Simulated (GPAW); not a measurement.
# Al3Cu2 (P-3m1) in GPAW: single point with PBE

Aim: the single point of Al3Cu2 with PBE.

Everything below comes from runs of GPAW 26.7.0. Logs are shortened: lines on timing, memory, paths and dates and some standing lists are left out, and cuts for length are marked. The log counts tension as positive stress, the text compression.

## Step 1: The crystal as given

Symmetry: P-3m1, No. 164, trigonal system. The conventional cell has a = 4.092 Å, b = 4.092 Å, c = 4.993 Å, α = 90.00°, β = 90.00°, γ = 120.00°. Cu (site symmetry 3m) is surrounded by 8 Al at 2.44 to 2.55 Å. Al (site symmetry 3m) has 5 Cu at 2.44 to 2.55 Å and 3 Al at 2.80 Å as nearest neighbours. Around Al (site symmetry -3m) lie 6 Cu at 2.49 Å.

The cell comes from a database or a generator and needn't be the stable form of this composition.

## Step 2: Single point, PBE

run.py reads:

```python
from ase.dft.bandgap import bandgap
from ase.io import read, write
from ase.units import GPa
from gpaw import GPAW, PW

atoms = read('POSCAR')

calc = GPAW(mode=PW(600),
            xc='PBE',
            kpts={'size': (8, 8, 6), 'gamma': True},
            occupations={'name': 'methfessel-paxton', 'order': 0, 'width': 0.05},
            nbands=32,
            convergence={'density': 1e-05, 'energy': 1e-05},
            maxiter=150,
            txt='gpaw.txt')
atoms.calc = calc
energy = atoms.get_potential_energy()
forces = atoms.get_forces()
stress = atoms.get_stress()
calc.write('gs.gpw')
write('result.traj', atoms)
print(f'Energy: {energy:.6f} eV')
print('Forces (eV/A):')
print(forces.round(4))
print('Stress (GPa):', (stress / GPa).round(3))
print('Fermi level:', round(calc.get_fermi_level(), 4), 'eV')
print(f'Gap: {bandgap(calc)[0]:.4f} eV, direct: {bandgap(calc, direct=True)[0]:.4f} eV')
```

POSCAR reads:

```
Al3Cu2
1.0
    4.0919516368      0.0000000000      0.0000000000
   -2.0459758184      3.5437340685      0.0000000000
    0.0000000000      0.0000000000      4.9927787000
Cu Al
2 3
Direct
    0.6666666667      0.3333333333      0.1604878700
    0.3333333333      0.6666666667      0.8395121300
    0.6666666667      0.3333333333      0.6500746500
    0.3333333333      0.6666666667      0.3499253500
    0.0000000000      0.0000000000      0.0000000000
```

Potentials or basis: GPAW PAW data sets (gpaw-data 1.2.1), pw.

Started as:

```
OMP_NUM_THREADS=1 python run.py
```

gpaw.txt:

```text
__  _  _
 | _ |_)|_||  |
 |__||  | ||/\| - 26.7.0

Input parameters:
  mode=PW(ecut=600.0),
  convergence={'density': 1e-05, 'energy': 1e-05},
  kpts=MonkhorstPack(size=(8, 8, 6), gamma=True),
  maxiter=150,
  nbands=32,
  occupations=Occupations(name='methfessel-paxton', order=0, width=0.05),
  xc=XC(name='PBE')

Diagonalizing LCAO Hamiltonian
Converting LCAO to pw mode

         Cu

             Al
         Al

             Cu
       Al

Atoms  # Å, Bohr magnetons
|   | symbol |         x |        y |        z |    initial magnetic moments |
|---|--------|-----------|----------|----------|-----------------------------|
| 0 |     Cu |  2.045976 | 1.181245 | 0.801280 | ( 0.0000,  0.0000,  0.0000) |
| 1 |     Cu | -0.000000 | 2.362489 | 4.191498 | ( 0.0000,  0.0000,  0.0000) |
| 2 |     Al |  2.045976 | 1.181245 | 3.245679 | ( 0.0000,  0.0000,  0.0000) |
| 3 |     Al | -0.000000 | 2.362489 | 1.747100 | ( 0.0000,  0.0000,  0.0000) |
| 4 |     Al |  0.000000 | 0.000000 | 0.000000 | ( 0.0000,  0.0000,  0.0000) |

Unit cell  # Å
| periodic |         x |        y |        z |  lengths |     angles |
|----------|-----------|----------|----------|----------|------------|
|      yes |  4.091952 | 0.000000 | 0.000000 | 4.091952 |  90.000000 |
|      yes | -2.045976 | 3.543734 | 0.000000 | 4.091952 |  90.000000 |
|      yes |  0.000000 | 0.000000 | 4.992779 | 4.992779 | 120.000000 |

Number of symmetries: 12
Symmetry operations  # r_c * U_cc + t_c -> r_c
|    | kind |            matrix            |
|----|------|------------------------------|
|  0 |  σ   |  1, 1, 0,  0,-1, 0,  0, 0, 1 |
|  1 |  S6  |  1, 1, 0, -1, 0, 0,  0, 0,-1 |
|  2 |  E   |  1, 0, 0,  0, 1, 0,  0, 0, 1 |
|  3 |  C2  |  1, 0, 0, -1,-1, 0,  0, 0,-1 |
|  4 |  C2  |  0, 1, 0,  1, 0, 0,  0, 0,-1 |
|  5 |  C3  |  0, 1, 0, -1,-1, 0,  0, 0, 1 |
|  6 |  S6  |  0,-1, 0,  1, 1, 0,  0, 0,-1 |
|  7 |  σ   |  0,-1, 0, -1, 0, 0,  0, 0, 1 |
|  8 |  σ   | -1, 0, 0,  1, 1, 0,  0, 0, 1 |
|  9 |  i   | -1, 0, 0,  0,-1, 0,  0, 0,-1 |
| 10 |  C3  | -1,-1, 0,  1, 0, 0,  0, 0, 1 |
| 11 |  C2  | -1,-1, 0,  0, 1, 0,  0, 0,-1 |

BZ-sampling:
  Number of BZ points: 384
  Number of IBZ points: 50

  Monkhorst-Pack size: [8, 8, 6]
  Monkhorst-Pack shift: [0.0625, 0.0625, 0.08333333333333333]

K-points  # in reciprocal-cell coordinates
|     |                                coordinates |     weight |
|-----|--------------------------------------------|------------|
|   0 | (  0.00000000,   0.00000000,   0.00000000) | 0.00260417 |
|   1 | (  0.00000000,   0.00000000,   0.16666667) | 0.00520833 |
|   2 | (  0.00000000,   0.00000000,   0.33333333) | 0.00520833 |
|   3 | (  0.00000000,   0.00000000,   0.50000000) | 0.00260417 |
|   4 | (  0.12500000,   0.00000000,  -0.33333333) | 0.01562500 |
|   5 | (  0.12500000,   0.00000000,  -0.16666667) | 0.01562500 |
|   6 | (  0.12500000,   0.00000000,   0.00000000) | 0.01562500 |
|   7 | (  0.12500000,   0.00000000,   0.16666667) | 0.01562500 |
|   8 | (  0.12500000,   0.00000000,   0.33333333) | 0.01562500 |
|   9 | (  0.12500000,   0.00000000,   0.50000000) | 0.01562500 |
| ... |                                            |            |
|  49 | (  0.50000000,   0.50000000,   0.50000000) | 0.00781250 |

Plane wave coefficients: 2444
Cutoff: 600.0 eV

Spin-components: 1 (collinear spins)
Bands:           32
Projectors:      27
Spin-degeneracy: 2
Datatype:        complex128

Parallelization:
  kpt:    1
  domain: 1
  band:   1

Density:
  Valence electrons: 31.0
  Components: 1
  Grid points: [24 24 30]
  Charge: 0.0  # |e|

Potential:
  Grid points: [24 24 30]

species:
  Cu:
    name:    Copper
    Z:       29.0
    valence: 11
    core:    18
    charge:  0.0  # [|e|]
    compensation charges:
      type: gauss
      rc: 0.33  # [Å]
      lmax: 2
    cutoffs:
      filter: 2.06  # [Å]
      core: 2.43  # [Å]
    projectors
    | kind |    occ | energy [eV] | rcut [Å] |
    |------|--------|-------------|----------|
    |   4s |  1.000 |      -4.609 |    1.164 |
    |   4p |  0.000 |      -0.698 |    1.164 |
    |   3d | 10.000 |      -5.039 |    1.058 |
    |    s |        |      22.603 |    1.164 |
    |    p |        |      26.513 |    1.164 |
    |    d |        |      22.172 |    1.058 |

    Using partial waves for Cu as LCAO basis

  Al:
    name:    Aluminium
    Z:       13.0
    valence: 3
    core:    10
    charge:  0.0  # [|e|]
    compensation charges:
      type: gauss
      rc: 0.34  # [Å]
      lmax: 2
    cutoffs:
      filter: 1.91  # [Å]
      core: 2.36  # [Å]
    projectors
    | kind |    occ | energy [eV] | rcut [Å] |
    |------|--------|-------------|----------|
    |   3s |  2.000 |      -7.753 |    1.085 |
    |   3p |  1.000 |      -2.712 |    1.085 |
    |    s |        |      19.459 |    1.085 |
    |    p |        |      24.499 |    1.085 |
    |    d |        |       0.000 |    1.085 |

    Using partial waves for Al as LCAO basis

Reference energy: -109853.173477  # eV

eigensolver:
  PPCG
  Converge bands: occupied
  niter=2

density mixing:
  MSR1-Mixer
  Pratt-step length: 0.05
  Maximum mixing coefficient: 0.75
  Old densities: 10
  SVD Regularization: 0.005
  Good broyden scale: 1.0
  Trust region scale: 1.0
  Backstep threshold: 4.0
  History deletion threshold: 6.0
  Fourier metric: weight=20.0, sigma=0.015

occupation numbers:
  Methfessel-Paxton:
    width: 0.0500  # eV
    order: 0

poisson solver:
  ecut: 4800.0  # eV

xc functional:
  name: PBE with 2 nearest neighbor stencil

convergence criteria:
- Maximum integral of absolute [dens]ity change: 1e-05 electrons / valence electron
- Maximum [total energy] change in last 3 cyles: 1e-05 eV / valence electron
- Maximum integral of absolute [eigenst]ate change: 4e-08 eV^2 / valence electron
maximum number of iterations: 150

SCF iterations
|iter     | |      energy | eigst |  dens |
|---------|-|-------------|-------|-------|
|iter:   1| |  -24.498194 | +0.55 |       |
|iter:   2| |  -21.304366 | -1.45 | -0.70 |
|iter:   3| |  -19.513652 | -1.30 | -0.88 |
|iter:   4| |  -19.370951 | -2.63 | -1.20 |
|iter:   5| |  -19.314264 | -2.78 | -1.41 |
|iter:   6| |  -19.309713 | -3.77 | -2.11 |
|iter:   7| |  -19.309419 | -4.40 | -2.50 |
|iter:   8| |  -19.309420c| -5.52 | -3.14 |
|iter:   9| |  -19.309425c| -6.45 | -3.83 |
|iter:  10| |  -19.309423c| -7.45c| -4.19 |
|iter:  11| |  -19.309423c| -8.65c| -4.68 |
|iter:  12| |  -19.309423c| -8.09c| -5.14c|

Converged in 12 steps
Energy contributions relative to reference atoms: (reference = -109853.173477)

Energy contributions:
  Kinetic:         -16.826060
  Coulomb:          17.055260
  Zero:              0.140057
  External:          0.000000
  Xc:              -19.678033
  Entropy:          -0.001291
  Spinorbit:         0.000000
  ----------------------------
  Free energy:     -19.310069
  Extrapolated:    -19.309423

dipole moment: (-3.500056, -6.062276, -8.541160)  # |e|*Ang

Fermi level: 7.964
Eigenvalues  # (at kpt = [0.000, 0.000, 0.000])
| band index |      eig [eV] | occ [0-2] |
|------------|---------------|-----------|
|          0 |        -3.291 |     2.000 |
|        ... |               |           |
|          7 |         3.492 |     2.000 |
|          8 |         3.492 |     2.000 |
|          9 |         3.871 |     2.000 |
|         10 |         3.871 |     2.000 |
|         11 |         4.323 |     2.000 |
|         12 |         4.388 |     2.000 |
|         13 |         7.826 |     2.000 |
|         14 |         7.826 |     2.000 |
|         15 |         9.345 |     0.000 |
|         16 |         9.345 |     0.000 |
|         17 |        10.562 |     0.000 |
|         18 |        10.905 |     0.000 |
|         19 |        13.343 |     0.000 |
|         20 |        13.343 |     0.000 |
|         21 |        13.366 |     0.000 |
|         22 |        13.850 |     0.000 |
|        ... |               |           |
|         31 |        20.719 |     0.000 |

No gap
No difference between direct/indirect transitions

Forces  # eV/Ang
|       x |        y |        z |
|---------|----------|----------|
| 0.00000 |  0.00000 |  0.00683 |  # Cu   0
| 0.00000 |  0.00000 | -0.00683 |  # Cu   1
| 0.00000 |  0.00000 | -0.11883 |  # Al   2
| 0.00000 | -0.00000 |  0.11883 |  # Al   3
| 0.00000 |  0.00000 |  0.00000 |  # Al   4

Stress tensor  # eV/Ang^3
|         x |         y |         z |
|-----------|-----------|-----------|
| -0.028289 |  0.000000 |  0.000000 |
|  0.000000 | -0.028289 |  0.000000 |
|  0.000000 |  0.000000 | -0.027895 |

# Writing to gs.gpw (mode='')
```

Wall time 79 s (1 thread of Arm Neoverse V2, shared host); peak memory 0.24 GiB.

What came out:

```yaml
Free_energy: -19.3101 eV
Pressure: 4.5 GPa
Largest_force: 0.119 eV/Å
Band_gap_on_the_k_mesh: none (metal or under the smearing width)
```

Forces on the atoms (eV/Å):
```
Cu   0.000  0.000  0.007
Cu   0.000  0.000 -0.007
Al   0.000  0.000 -0.119
Al   0.000  0.000  0.119
Al   0.000  0.000  0.000
```

Caveat: with these Cu and Au data sets, volumes or pressures lay over 1.5 % or 2 GPa off other programs in two to four cells of ten.
